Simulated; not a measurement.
# Settings and field gradients in Na2PH11O8

Cell: a structure deposited in the COD whose atoms were relaxed with PBE, the cell held.

Space group Pmn2_1 (No. 31); a = 7.1900, b = 6.4470, c = 9.2300 Å.

```csv
site,Wyckoff,site symmetry,x,y,z
Na1,2a,m..,0.0000,0.4937,0.3508
Na3,2a,m..,0.0000,0.5392,0.7701
H5,4b,1,0.3894,0.1792,0.0421
H9,4b,1,0.2062,0.7826,0.1427
H13,4b,1,0.2139,0.1501,0.2469
H17,4b,1,0.2520,0.1307,0.4142
H21,4b,1,0.1636,0.5505,0.1053
H25,2a,m..,0.0000,0.0990,0.8518
P,2a,m..,0.0000,0.1464,0.0020
O29,4b,1,0.1786,0.0441,0.0641
O33,4b,1,0.2282,0.6397,0.1767
O37,4b,1,0.2356,0.2325,0.3356
O41,2a,m..,0.5000,0.2708,0.0388
O43,2a,m..,0.0000,0.3839,0.0137
```

One atom of each set is listed.

Reference run. Method: Kohn–Sham DFT, PBE, plane waves and PAW, scalar-relativistic, 420 eV cutoff, Γ-centred 3×3×2 k-points, Fermi–Dirac smearing 0.02 eV.

It gives V_zz (10²¹ V/m²) O37 -13.33 (η 0.82), H17 3.43 (η 0.12), P 0.86 (η 0.84), among others. Each of these runs changes the input as listed (caps on SCF iterations aside):

A. scf.lower_state_search: not typed → off; hamiltonian.xc: pbe → lda; scf.convergence.dr2_threshold: not typed → 0.0001
B. scf.occupations.width: 0.02 → 0.01

(1) How does each run end, and how far do the gradients move?

Answers

(1) 

```tsv
run	O37 V_zz (η)	H17 V_zz (η)	P V_zz (η)	largest change of a gradient tensor, all atoms	note
A	-12.44 (0.84)	3.49 (0.11)	-1.10 (0.97)	0.89	converged; another functional; on P the largest value lies along another axis
B	-13.33 (0.82)	3.43 (0.12)	0.86 (0.84)	0.00	converged
```

Run A moves them most, on O37 (V_zz from -13.33 to -12.44); against its own size the tensor moves most on P among sites above 0.3 (by 0.40, V_zz from 0.86 to -1.10).

Run A changes hamiltonian.xc, scf.convergence.dr2_threshold together, so the table can't tell their shares apart.

On the reference run: The lattice is static: at room temperature water may turn and average the couplings of its hydrogen.

Timing: 3 timed runs behind this (inputs of 44 atoms) took 49 s to 3.2 min of wall time each, on one thread of Intel Xeon Platinum 8488C (Sapphire Rapids). Launch command: `dft run input.yaml --threads 1 --pin off --max-ram 3072MiB --backend cpu --events-out ev --progress --plain --runs-dir out`. The hosts were shared, so the times are rough. The program was a development build.
